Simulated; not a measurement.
The system is KYO2.

```xyz
4
Lattice="1.7282 0.9978 6.1941 -1.7282 0.9978 6.1941 0.0000 -1.9956 6.1941" Properties=species:S:1:pos:R:3 pbc="T T T"
Y     0.0000    0.0000    9.2911
K     0.0000    0.0000    0.0000
O     0.0000    0.0000   14.3320
O     0.0000    0.0000    4.2503
```

The cell comes from a database or a generator and needn't be the stable form of this composition.

- Program: an electronic-structure code
- Task: single point
- Functional: PBE
- Potentials or basis: built-in PAW
- Cutoff: 420 eV (not typed: the program's choice for these potentials)
- k mesh: 9 × 9 × 9
- Occupations: fermi-dirac, width 0.05 eV
- Spin: no spin polarisation

On this cell: pressure 2.0 GPa; largest force 0.069 eV/Å; band gap on the k mesh 4.11 eV, indirect (least direct gap 4.30 eV).

The same run follows on a disturbed copy (atoms moved at random, drawn with an rms of 0.05 Å):

```
CELL_PARAMETERS angstrom
1.72825 0.99780 6.19410
-1.72825 0.99780 6.19410
0.00000 -1.99561 6.19410
ATOMIC_POSITIONS crystal
Y 0.50128 0.50170 0.49318
K 0.00143 0.99817 0.00192
O 0.78812 0.75196 0.78179
O 0.22345 0.22812 0.24142
```

Question: What does the disturbed cell give?

Answer: The energy moves by +11.9 meV/atom; pressure 2.5 GPa; largest force 1.030 eV/Å; band gap on the k mesh 4.02 eV, indirect (least direct gap 4.21 eV).

Forces on the atoms (eV/Å):
```
Y    0.180 -0.200  0.994
K    0.016 -0.018 -0.213
O   -0.365  0.119 -0.550
O    0.169  0.099 -0.231
```

Stress tensor (GPa, compression positive):
```
 2.39  0.43  1.20
 0.43  2.84 -0.07
 1.20 -0.07  2.15
```

Caveats: odd divisions of the mesh miss points on the zone boundary, where band edges often lie, so the gap on the mesh can be too wide.

A k mesh can miss the band edges.

Of two timed runs behind this (PBE single point; inputs of 4 atoms), the shorter took 5.1 s of wall time and the longer 37 s, on 2 threads of Arm Neoverse N1. Launch command: `dft run input.yaml --threads 2 --pin off --max-ram 5120MiB --backend cpu --events-out ev --progress --plain --runs-dir out`. The hosts were shared, and the program was a development build.
